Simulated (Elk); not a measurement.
## Deep levels in TiAu

```xyz
2
Lattice="2.9865 0.0000 0.0000 -1.4932 2.5864 0.0000 0.0000 0.0000 4.5540" Properties=species:S:1:pos:R:3 pbc="T T T"
Ti    0.0000    0.0000    0.0000
Au    0.0000    1.7242    2.2770
```

Atoms are numbered in the order listed.

Structure from Materials Project entry mp-1217014 (possibly hypothetical), not relaxed further.

Runs of this kind can end on a higher state of the open shell or of the magnetic order, so this needn't be the ground state of the method.

Theory: DFT, PBE, all-electron APW+lo, Dirac cores, scalar-relativistic bands in Elk 11.2.3 with local patches.

Numerical set-up: a Γ-centred 11×11×6 k mesh, Fermi–Dirac smearing of 0.0544 eV, R·Kmax = 8 on the mean sphere radius, lmax = 10, spin-polarised from start moments Ti1 up, ending with a cell moment of 0.72 μB; no run of a second program bears this one out, and levels, gaps and moments can depend on Elk's basis and start.

Levels are Kohn–Sham eigenvalues in eV below the Fermi level. Cores are solved by the Dirac equation on point nuclei, without Breit or QED terms; the bands are scalar-relativistic. These are initial-state values: measured binding energies are usually larger (except deep s levels of the heaviest atoms), while splittings and shifts carry over better.

Au2 (sphere radius 2.60 bohr, 77.80 e inside): 1s 80656.1, 2s 14218.3, 2p1/2 13632.2, 2p3/2 11796.2, 3s 3354.4, 3p1/2 3091.4, 3p3/2 2686.2, 3d3/2 2250.6, 3d5/2 2163.5, 4s 726.66, 4p1/2 614.55, 4p3/2 517.38, 4d3/2 334.23, 4d5/2 316.14, 5s 106.05

Q: List the core levels of Ti1.

A: 1s 4862.6, 2s 531.38, 2p1/2 442.55, 2p3/2 436.78.

Q: What are the spin–orbit splittings of the core shells of Au2?

A: 2p 1836.0 eV, 3p 405.2 eV, 3d 87.1 eV, 4p 97.2 eV, 4d 18.1 eV.

Cost: the Elk run behind this (2 atoms in its input) took 11 min of wall time on one thread (processor not recorded).
